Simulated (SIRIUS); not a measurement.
Here is a SIRIUS 7.10.0 calculation.

The input sirius.json:

```json
{
  "control": {
    "processing_unit": "cpu",
    "verbosity": 2,
    "num_bands_to_print": 29,
    "print_forces": true,
    "print_stress": true
  },
  "parameters": {
    "electronic_structure_method": "pseudopotential",
    "xc_functionals": ["XC_GGA_X_PBE", "XC_GGA_C_PBE"],
    "gk_cutoff": 9.3,
    "pw_cutoff": 18.6,
    "ngridk": [8, 8, 5],
    "shiftk": [0, 0, 0],
    "smearing": "fermi_dirac",
    "smearing_width": 0.0018374661,
    "num_bands": 29,
    "num_mag_dims": 0,
    "num_dft_iter": 100,
    "energy_tol": 1e-08,
    "density_tol": 1e-06
  },
  "iterative_solver": {
    "type": "davidson",
    "min_tolerance": 1e-09,
    "tolerance_scale": [0.1, 0.25]
  },
  "mixer": {
    "type": "anderson",
    "beta": 0.7,
    "max_history": 8
  },
  "settings": {
    "tol_ne": 1e-10,
    "pseudo_grid_cutoff": 6.5
  },
  "unit_cell": {
    "lattice_vectors": [
      [6.958883383727, 0.0, 0.0],
      [-3.479441691864, 6.026569784738, 0.0],
      [0.0, 0.0, 10.254369534811]
    ],
    "atom_coordinate_units": "lattice",
    "atom_types": ["Pt", "S", "Se"],
    "atom_files": {
      "Pt": "Pt.json",
      "Se": "Se.json",
      "S": "S.json"
    },
    "atoms": {
      "Pt": [
        [0.3333333333, 0.6666666667, 0.008069]
      ],
      "S": [
        [0.6666666667, 0.3333333333, 0.230261]
      ],
      "Se": [
        [0.0, 0.0, 0.76167]
      ]
    }
  }
}
```

Potentials or basis: PseudoDojo 0.4.1 PBE standard (scalar relativistic).

The run is started by

```console
$ upf_to_json Pt.upf
$ upf_to_json Se.upf
$ upf_to_json S.upf
$ OMP_NUM_THREADS=1 sirius.scf --input=sirius.json --output=out.json --task=0
```

Predict the pressure.

-0.7 GPa.

What does it give for the band gap on the k mesh?

0.54 eV.

Predict the largest force.

0.199 eV/Å.

Stress tensor (GPa, compression positive):
```
-0.75  0.00  0.00
 0.00 -0.75  0.00
 0.00  0.00 -0.47
```

Caveat: spin-orbit coupling is left out, which moves the levels of the heavy elements; an odd mesh through Γ misses points on the zone boundary, where band edges often lie; this functional lacks dispersion, which binds the layers, so the pressure and a relaxed spacing across them are unreliable.

Cost: the PBE single point behind this (3 atoms in its input) took 3 min on one thread of Arm Neoverse V2. The host was shared with other jobs.
